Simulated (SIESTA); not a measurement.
Runs of SIESTA 5.4.2 on TlI. It takes space group Pm-3m (No. 221, cubic). Conventional cell: a = 4.198 Å, b = 4.198 Å, c = 4.198 Å, α = 90.00°, β = 90.00°, γ = 90.00°. Around Tl (site symmetry m-3m) lie 8 I at 3.64 Å. I (site symmetry m-3m) has 8 Tl at 3.64 Å as nearest neighbours. 

```tsv
task	level	potentials or basis	spin	cell	k mesh	broadening (eV)	window to (eV)	polarisation	direction	optical mesh offset	energy shift	gap on the mesh (eV)	pressure (GPa)	moment (μB)
optical spectrum	PBEGcGxHEG	PseudoDojo 0.4 standard (PBE files), SZ (energy shift 0.002 Ry)	off	volume scaled by 0.96	6 × 6 × 6	0.2 eV	40 eV	unpolarized	0.0 0.0 1.0	true	0.002 Ry	1.39	0.9	-
single point	PBEJsJrLO	unnamed code (PBE files), TZP (energy shift 0.002 Ry; radii capped at 9.5 bohr)	off	cell strained at random at fixed volume	6 × 6 × 6	-	-	-	-	-	0.002 Ry	1.39	0.3	-
band structure	PW86PBE	PseudoDojo 0.4 standard (PBE files, fully relativistic), TZP (energy shift 0.02 Ry)	non-collinear, ferromagnetic start, SOC	as given	4 × 4 × 4	-	-	-	-	-	0.02 Ry	0.75	-0.2	0.00
single point	xPBE	PseudoDojo 0.4 standard (PBE files, fully relativistic), TZ (energy shift 0.02 Ry)	non-collinear, ferromagnetic start, SOC	atoms moved at random, drawn with an rms of 0.02 Å	4 × 4 × 4	-	-	-	-	-	0.02 Ry	0.79	-4.3	0.00
atomic charges	vdW-DF	PseudoDojo 0.4 standard (PBE files, fully relativistic), DZP (energy shift 0.01 Ry)	non-collinear, ferromagnetic start, SOC	as given	4 × 4 × 4	-	-	-	-	-	0.01 Ry	(b)	(a)	0.00
```

Alike in all rows: smearing fermi-dirac 0.05 eV; grid cutoff 500 Ry.

Question: Estimate the missing entries.

Answer: (a) 2.2; (b) 0.86.

Caveats: the potentials were made for another functional, which shifts forces and pressure; the basis of atomic orbitals isn't converged, which shifts pressures, moduli and gaps; semicore shells carry a single zeta, which can move pressures by several GPa and volumes by a few percent (some runs); the basis has no polarisation orbitals (some runs); spin-orbit coupling is left out, which as a rule narrows the gap of such compounds by several tenths of an eV (some runs); the basis holds too few empty states to meet the f-sum rule, so the spectrum is short of weight at high energy (some runs); spectra need much finer meshes, so this one isn't converged (some runs).

A k mesh can miss the band edges, and rows without SOC leave out spin-orbit coupling on I, Tl.

Runs at the PBE level aren't shown here.

Run times: 5 timed runs behind this (inputs of 2 atoms) took 11 to 80 s of wall time each (median 45 s), on one thread of Arm Neoverse V1 or Arm Neoverse V2. For example: xPBE single point with spin-orbit coupling, 23 s; PBEJsJrLO single point, 45 s; PW86PBE band structure with spin-orbit coupling, 47 s. Launch command of the longest: `siesta < TlI.fdf > TlI.out 2>&1`. The times give a sense of scale, and aren't a controlled comparison. The hosts were shared with other jobs.
